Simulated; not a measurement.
H2O on the (010) surface of SnS, space group Cmcm (No. 63) (top face towards +c; held atoms: 1, 2, 3, 4, 5, 6, 7, 8, 9, 10, 11, 12, 13, 14, 15, 16), one molecule per 65.9 Å². Starting structure (random tilt, lowest atom H over a top Sn site; the molecule's atoms stand last):

```
CELL_PARAMETERS angstrom
8.10979 0.00000 0.00000
0.00000 8.12276 0.00000
0.00000 0.00000 27.47629
ATOMIC_POSITIONS crystal
Sn 0.75000 0.12500 0.29116
Sn 0.75000 0.62500 0.29116
Sn 0.25000 0.12500 0.29116
Sn 0.25000 0.62500 0.29116
S 0.50000 0.37500 0.30134
S 0.50000 0.87500 0.30134
S 0.00000 0.37500 0.30134
S 0.00000 0.87500 0.30134
S 0.75000 0.12500 0.38572
S 0.75000 0.62500 0.38572
S 0.25000 0.12500 0.38572
S 0.25000 0.62500 0.38572
Sn 0.50000 0.37500 0.39590
Sn 0.50000 0.87500 0.39590
Sn 0.00000 0.37500 0.39590
Sn 0.00000 0.87500 0.39590
Sn 0.00000 0.12500 0.49820
Sn 0.00000 0.62500 0.49820
Sn 0.50000 0.12500 0.49820
Sn 0.50000 0.62500 0.49820
S 0.75000 0.37500 0.50955
S 0.75000 0.87500 0.50955
S 0.25000 0.37500 0.50955
S 0.25000 0.87500 0.50955
S 0.00000 0.12500 0.59236
S 0.00000 0.62500 0.59236
S 0.50000 0.12500 0.59236
S 0.50000 0.62500 0.59236
Sn 0.75000 0.37500 0.60352
Sn 0.75000 0.87500 0.60352
Sn 0.25000 0.37500 0.60352
Sn 0.25000 0.87500 0.60352
O 0.21929 0.90554 0.71910
H 0.17741 0.01969 0.71639
H 0.25000 0.87500 0.68541
```

These are results of DFT PBE+D3(BJ), scalar-relativistic, plane waves, PAW, not measurements. Settings: cutoff 420 eV, Γ-centred mesh 2×2×1 on the computed 35-atom cell, Gaussian smearing of 0.05 eV; no spin polarisation. A dipole correction removes the field between periodic images along c.

E_ads is per molecule, from the clean relaxed slab and the free relaxed molecule; negative means bound; no zero-point or thermal terms, forces under 0.04 eV/Å, and the free molecule is spin-polarised where open-shell. Heights count from the highest slab atom.

Task: What does it relax to?

Result: E_ads = -0.25 eV; the molecule stays whole. Final structure after 51 steps:

```xyz
35
Lattice="8.1098 0.0000 0.0000 0.0000 8.1228 0.0000 0.0000 0.0000 27.4763" Properties=species:S:1:pos:R:3 pbc="T T T"
Sn    6.0823    1.0153    8.0000
Sn    6.0823    5.0767    8.0000
Sn    2.0274    1.0153    8.0000
Sn    2.0274    5.0767    8.0000
S     4.0549    3.0460    8.2798
S     4.0549    7.1074    8.2798
S     0.0000    3.0460    8.2798
S     0.0000    7.1074    8.2798
S     6.0823    1.0153   10.5980
S     6.0823    5.0767   10.5980
S     2.0274    1.0153   10.5980
S     2.0274    5.0767   10.5980
Sn    4.0549    3.0460   10.8779
Sn    4.0549    7.1074   10.8779
Sn    0.0000    3.0460   10.8779
Sn    0.0000    7.1074   10.8779
Sn    0.2435    1.0114   13.6793
Sn    0.2321    5.0718   13.6893
Sn    4.3027    1.0083   13.6805
Sn    4.3062    5.0756   13.6705
S     6.1612    3.0514   14.0063
S     6.1592    7.1057   13.9771
S     2.0985    3.0448   14.0008
S     2.1084    7.1115   13.9946
S     0.0608    1.0212   16.2799
S     0.0749    5.0817   16.2794
S     4.1259    1.0206   16.2680
S     4.1166    5.0704   16.2607
Sn    6.3006    3.0448   16.5931
Sn    6.3013    7.0958   16.6000
Sn    2.2507    3.0401   16.5858
Sn    2.2764    7.0903   16.5648
O    -0.2362    7.8510   19.3093
H     0.1202    8.4254   18.6027
H     0.4736    7.2081   19.4688
```

Each end is the local minimum that its start leads to.

The reference crystal is a form of SnS, which isn't its usual structure.

Wall-clock times, where recorded: PBE+D3(BJ) single point (3 runs, 3 to 35 atoms), 1.6 to 21 s each on 4 threads; PBE+D3(BJ) cell relaxation (4 atoms), 61 s on one thread; PBE+D3(BJ) relaxation (3 runs, 32 to 35 atoms), 2.1 to 15 min each on 4 threads. They ran on Arm Neoverse V1 or Intel Xeon 6975P-C (Granite Rapids). Launch command of the longest: `dft run input.yaml --threads 4 --pin off --max-ram 10240MiB --backend cpu --events-out ev --progress --plain --runs-dir out`. Each time covers all that its run computed. The hosts were shared, and the program was a development build.
